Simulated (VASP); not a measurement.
**CaSi2Rh2 under changes of volume**

One of the cells (16.974 Å³/atom); the others are scaled copies at fixed shape and fractional positions:

```
CELL_PARAMETERS angstrom
-2.05433 2.05433 5.02764
2.05433 -2.05433 5.02764
2.05433 2.05433 -5.02764
ATOMIC_POSITIONS crystal
Rh 0.25000 0.75000 0.50000
Rh 0.75000 0.25000 0.50000
Ca 0.00000 0.00000 0.00000
Si 0.37261 0.37261 0.00000
Si 0.62739 0.62739 0.00000
```

The cell comes from a database or a generator and needn't be the stable form of this composition.

- Program: VASP 6.6.1
- Functional: PBE
- Potentials or basis: VASP PAW PBE potentials, release 64 (Rh_pv, Ca_sv, Si)
- Cutoff: 520 eV
- k mesh: 9 × 9 × 9
- Occupations: fermi-dirac, width 0.05 eV
- Spin: no spin polarisation

```tsv
volume (Å³/atom)	energy over the lowest point (meV/atom)	pressure (GPa)	largest force (eV/Å)
15.643	48.25	13.0	0.876
15.976	25.36	9.0	0.650
16.309	?	?	?
16.974	0.00	-0.5	0.071
17.307	3.57	-3.0	0.092
17.640	12.13	-5.3	0.242
```

What does the run at 16.309 Å³/atom give?

Energy over the lowest point 10.22 meV/atom; pressure 5.5 GPa; largest force 0.441 eV/Å.

Worked out: A Birch-Murnaghan fit of order 3 (a polynomial in V^(-2/3)) to the other rows has its minimum at 16.92 Å³/atom with B0 = V·E''(V) = 139 GPa and B' = 4.5 at fixed shape and positions, which overstates the stiffness. It gives 10.21 meV/atom at 16.309 Å³/atom, against the run's 10.22, and -dE/dV = 5.6 GPa, against 5.5.

Energies are extrapolated to zero smearing.

Timing: 6 timed runs behind this (PBE equation of state; inputs of 5 atoms) needed 2.5 to 3.4 min of wall time each (median 2.9 min), on one MPI rank of Intel Xeon 6975P-C (Granite Rapids). Launch command: `mpirun -np 1 vasp_std > vasp.out`. The hosts were shared with other jobs, which can slow a run.
